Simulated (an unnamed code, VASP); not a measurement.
## Two plane-wave programs on MnAs

```xyz
4
Lattice="3.7100 0.0000 0.0000 -1.8550 3.2130 0.0000 0.0000 0.0000 5.6910" Properties=species:S:1:pos:R:3 pbc="T T T"
Mn    0.0000    0.0000    0.0000
Mn    0.0000    0.0000    2.8455
As    0.0000    2.1420    1.4227
As    1.8550    1.0710    4.2683
```

Alike in both runs: task relaxation of cell and atoms; functional PBE; k mesh 12 × 12 × 8; occupations gaussian, width 0.05 eV; no spin polarisation.

|  | VASP | unnamed code |
| --- | --- | --- |
| version | VASP 6.6.1 | unnamed code |
| potentials or method | VASP PAW PBE potentials, release 64 (Mn_pv, As) | scalar-relativistic, plane waves, PAW |
| plane-wave cutoff (eV) | 600 | 420 |
| valence electrons in the cell | 36 | 60 |

```tsv
	VASP	unnamed code	unnamed code less VASP
gap on the k mesh at the Fermi level, each at its own relaxed structure (eV)	none	none	-
relaxed volume (Å³/atom)	14.01	14.00	-0.010
relaxed cell length with the largest relative difference (Å)	3.377	3.376	-0.0009
energy change over the relaxation (meV/atom)	-209	-211	-2.0
```

A gap of «none» marks a metal or a gap that the smearing closes. The two sets of potentials don't hold the same shells in valence.

Caveats: the volume moved by over 15 % (VASP); the volume moved by -17 % from the deposited cell, more than functionals usually miss. Spin polarisation is off, so any magnetic state and its effect on volume and gap are missing.

Run times:

- unnamed code: 268 s of wall time on 1 thread of an Arm Neoverse N1, started by `dft run input.yaml --threads 1 --pin off --max-ram 2560MiB --backend cpu --events-out ev --progress --plain --runs-dir out`.

Each time is that of a single run on a host shared with other jobs, which can slow it. The unnamed code's time covers its whole relaxation, of 11 steps. The unnamed code was a development build.
